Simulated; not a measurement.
Crystal: BaLiF3.

```
Ba F Li
1.0
     3.98858    0.00000    0.00000
     0.00000    3.98858    0.00000
     0.00000    0.00000    3.98858
Ba F Li
1 3 1
Direct
  0.00000 0.00000 0.00000
  0.50000 0.00000 0.50000
  0.50000 0.50000 0.00000
  0.00000 0.50000 0.50000
  0.50000 0.50000 0.50000
```

The cell comes from a database or a generator and needn't be the stable form of this composition.

Base run:

```yaml
Program: an electronic-structure code
Functional: PBEsol
Potentials_or_basis: built-in PAW
Cutoff: 420 eV
Density_cutoff: 1680 eV
k_mesh: 7 × 7 × 7
Occupations: fermi-dirac, width 0.05 eV
Spin: no spin polarisation
```

Its results: band gap on the k mesh 6.59 eV, direct; pressure -1.7 GPa.

**Question.** After a change of settings the same cell gave: band gap on the k mesh 6.57 eV, direct; pressure -6.0 GPa. Which change was it?
A. functional from PBEsol to r2SCAN; cutoff from 420 eV to 500 eV; density cutoff from 1680 eV to 2000 eV
B. k mesh from 7 × 7 × 7 to 6 × 6 × 6; occupations from fermi-dirac, width 0.05 eV to fixed; potential files from those of the base run to others of the same set
C. functional from PBEsol to LDA

**Answer.** C.

LDA binds more tightly than PBEsol, so the same cell stands under less pressure.

Caveats: spin-orbit coupling is left out, which moves the levels of the heavy elements; the PAW data sets come from PBE, with cores solved anew for the run's functional, which leaves a small shift of forces and pressure.

Not every run made on this cell is shown here.

Cost: 6 timed runs behind this (inputs of 5 atoms) needed 1.1 to 79 s of wall time each (median 14 s), on 2 threads of AMD EPYC 7R13 (Zen 3) or Intel Xeon at 2.5 GHz (Skylake/Cascade Lake), plus one NVIDIA H100 GPU for 2 of the runs. For example: PBEsol band structure (2 runs), 1.1 to 8.6 s each on 2 threads; r2SCAN band structure, 18 s on 2 threads. Each time covers all that its run computed. The hosts were shared with other jobs. The program was a development build.
